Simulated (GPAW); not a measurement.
A run of GPAW 26.7.0:

run.py

```python
from ase.filters import FrechetCellFilter
from ase.io import read, write
from ase.optimize import FIRE
from gpaw import GPAW, PW

atoms = read('NbB2.xyz')

calc = GPAW(mode=PW(800),
            xc='PBE',
            kpts={'size': (10, 10, 8), 'gamma': True},
            occupations={'name': 'fermi-dirac', 'width': 0.05},
            nbands=21,
            convergence={'density': 1e-05, 'forces': 0.0001},
            maxiter=150,
            txt='gpaw.txt')
atoms.calc = calc
opt = FIRE(FrechetCellFilter(atoms), trajectory='relax.traj', logfile='-')
done = opt.run(fmax=0.05, steps=40)
calc.write('gs.gpw')
write('result.traj', atoms)
print('Converged:', done)
print('Cell:', atoms.cell.cellpar().round(4))
print('Volume:', round(atoms.get_volume(), 4))
print(atoms.get_scaled_positions().round(5))
```

Contents of NbB2.xyz:

```xyz
3
Lattice="3.0860000000 0.0000000000 0.0000000000 -1.5430000000 2.6725543961 0.0000000000 0.0000000000 0.0000000000 3.3060000000" Properties=species:S:1:pos:R:3 pbc="T T T"
Nb     0.0000000000      0.0000000000      0.0000000000
B      1.5430000002      0.8908514653      1.6530000000
B     -0.0000000002      1.7817029308      1.6530000000
```

Potentials or basis: GPAW PAW data sets (gpaw-data 1.2.1), pw.

Command:

```bash
$ OMP_NUM_THREADS=1 python run.py
```

Hardware: 1 thread of Arm Neoverse V1 (shared host).

Q: Estimate the wall time of this run.

A: It took 2.5 min on 1 thread of Arm Neoverse V1, with other jobs on the host, peak memory 0.28 GiB. Counts: scf iterations 36, plane waves 1419, bands 21, k points 70, ion steps 4.
